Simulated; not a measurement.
## Levels of theory for InSb (zincblende)

From the experimental literature:
- band gap: 0.24 eV (experimental bulk band gap; literature value quoted for comparison; measurement temperature not stated; quoted in “Electronic Structure and Epitaxy of CdTe Shells on InSb Nanowires”, 2021, arxiv:2111.05126)

The calculated numbers come from a plane-wave code. Calculated for a static, non-magnetic cell.

Zincblende InSb, relaxed with r2SCAN. The symmetry is F-43m (No. 216, cubic); conventional cell a = 6.559 Å, 35.27 Å³ an atom. In has 4 Sb at 2.84 Å; Sb has 4 In at 2.84 Å.

Relaxed lattice by functional, symmetry kept:
```json
{"functional": "PBE", "k mesh": "6×6×6", "a (Å)": "6.638", "volume (Å³/atom)": "36.55"}
{"functional": "r2SCAN", "k mesh": "6×6×6", "a (Å)": "6.559", "volume (Å³/atom)": "35.27"}
```

Band edges at fixed r2SCAN geometry:

| level | k mesh | gap (eV) | kind | edges | least direct gap (eV) | rough cost |
| --- | --- | --- | --- | --- | --- | --- |
| PBE | 6×6×6 | 0 | – | – | – | 10 core-seconds |
| PBE+SOC | 6×6×6 | 0 | – | – | – | 28 core-seconds |
| r2SCAN | 6×6×6 | 0.01 | direct | Γ | 0.01 | 14 core-seconds |
| HSE06 | 4×4×4 | 0.30 | direct | Γ | 0.30 | 120 core-seconds |

All runs use a smearing of 0.02 eV.
Wave cutoffs: 420 eV, 500 eV (r2SCAN).
Costs come from shared machines and give only the order; PBE's includes the band path. The runs had 2 threads of Arm Neoverse N1, on a shared host.

The HSE06 gap is direct at Γ: 0.30 eV. PBE+SOC gives a gap of zero: filled and empty bands touch at Γ.

The levels disagree on the kind of gap: direct with r2SCAN, HSE06; zero gap with PBE, PBE+SOC.

Calculation and measurement side by side:
- Gap, measured 0.24 eV: PBE no gap, PBE+SOC no gap, r2SCAN 0.01 (-0.23), HSE06 0.30 (+0.06) eV.
Measured gaps include zero-point and thermal shifts, optical ones also the exciton binding, and spin-orbit coupling, which only the levels marked +SOC hold. In such narrow-gap compounds of heavy elements the bands can be inverted, in the sample or in a calculation; the differences are of unsigned gaps, so agreement can be luck. Reports marked as nanostructured, strained, doped, implanted or mixed samples, and transport gaps, were set aside.

Gaps or overlaps of about a tenth of an eV are at the limit of these meshes: between the points read a gap can be smaller or closed.

The meshes of the hybrids are coarse, so their gaps aren't converged to the digits shown.
